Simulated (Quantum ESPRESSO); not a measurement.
The system is MoS2.

```
CELL_PARAMETERS angstrom
1.58150 0.91308 6.12333
-1.58150 0.91308 6.12333
0.00000 -1.82616 6.12333
ATOMIC_POSITIONS crystal
Mo 0.00000 0.00000 0.00000
S 0.74840 0.74840 0.74840
S 0.58490 0.58490 0.58490
```

Measurements of this composition are mostly on another form, of space group No. 194.

Base run:

- Program: Quantum ESPRESSO 7.5
- Functional: PBE
- Potentials or basis: GBRV 1.5 PBE
- Cutoff: 612 eV
- Density cutoff: 4898 eV
- k mesh: 7 × 7 × 7
- Occupations: gaussian, width 0.05 eV
- Spin: collinear spin, ferromagnetic start
- Starting moments: [2.0, 0.0, 0.0] μB
- Hubbard terms: Mo d U = 3 eV

Its results: band gap on the k mesh 0.91 eV, indirect (least direct gap 2.03 eV); pressure 9.0 GPa; net moment 0.00 μB per cell; largest force 1.275 eV/Å.

The run is repeated on the same cell with these changes: hubbard terms from Mo d U = 3 eV to Mo d U = 6 eV. What comes out?

Band gap on the k mesh none (metal or under the smearing width); pressure 28.3 GPa; net moment 2.00 μB per cell; site moments Mo +1.65; S -0.14 μB; largest force 2.292 eV/Å.

Caveats: forces of over 1 eV/Å show positions far from the minimum, so gaps and moduli don't describe the material at rest; an odd mesh through Γ misses points on the zone boundary, where band edges often lie (some runs); the pressure on the cell as given is tens of GPa (some runs).

Of two timed runs behind this (PBE+U single point; inputs of 3 atoms), the shorter needed 88 s of wall time and the longer 91 s, on 2 MPI ranks of Intel Xeon Platinum 8488C (Sapphire Rapids). The hosts were shared with other jobs, which can slow a run.
